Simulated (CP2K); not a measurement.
**InRh under changes of volume**

One of the cells (16.323 Å³/atom); the others are scaled copies at fixed shape and fractional positions:

```
CELL_PARAMETERS angstrom
3.19600 0.00000 0.00000
0.00000 3.19600 0.00000
0.00000 0.00000 3.19600
ATOMIC_POSITIONS crystal
In 0.50000 0.50000 0.50000
Rh 0.00000 0.00000 0.00000
```

| Property | Result |
| --- | --- |
| Program | CP2K 2026.2 |
| Functional | r2SCAN |
| Potentials or basis | POTENTIAL_UZH In GTH-SCAN-q13, Rh GTH-SCAN-q17; TZVP-MOLOPT-SCAN-GTH basis |
| Density cutoff | 9184 eV |
| k mesh | 8 × 8 × 8 |
| Occupations | fermi-dirac, width 0.0259 eV |
| Spin | no spin polarisation |

| volume (Å³/atom) | energy over the lowest point (meV/atom) | pressure (GPa) |
| --- | --- | --- |
| 15.343 | ? | ? |
| 15.670 | 57.92 | 15.8 |
| 15.996 | 30.69 | 11.0 |
| 16.323 | 12.62 | 6.8 |
| 16.649 | 2.70 | 3.0 |
| 16.976 | 0.00 | -0.3 |
| 17.302 | 3.71 | -3.3 |

Task: What does the run at 15.343 Å³/atom give?

Result: Energy over the lowest point 95.48 meV/atom; pressure 21.2 GPa.

Worked out: A Birch-Murnaghan fit of order 3 (a polynomial in V^(-2/3)) to the other rows has its minimum at 16.94 Å³/atom with B0 = V·E''(V) = 165 GPa and B' = 5.2. It gives 95.60 meV/atom at 15.343 Å³/atom, against the run's 95.48, and -dE/dV = 21.2 GPa, against 21.2.

Energies are extrapolated to zero smearing.

Caveats: the basis of atomic orbitals isn't converged, which shifts pressures, moduli and gaps.

Cost: 7 timed runs behind this (r2SCAN single point; inputs of 2 atoms) took 2.6 to 4 min of wall time each (median 3.6 min), on one thread of Intel Xeon 6975P-C (Granite Rapids). Launch command: `OMP_NUM_THREADS=1 cp2k.psmp -i inrh_eos.inp -o inrh_eos.out`. The hosts were shared with other jobs, which can slow a run.
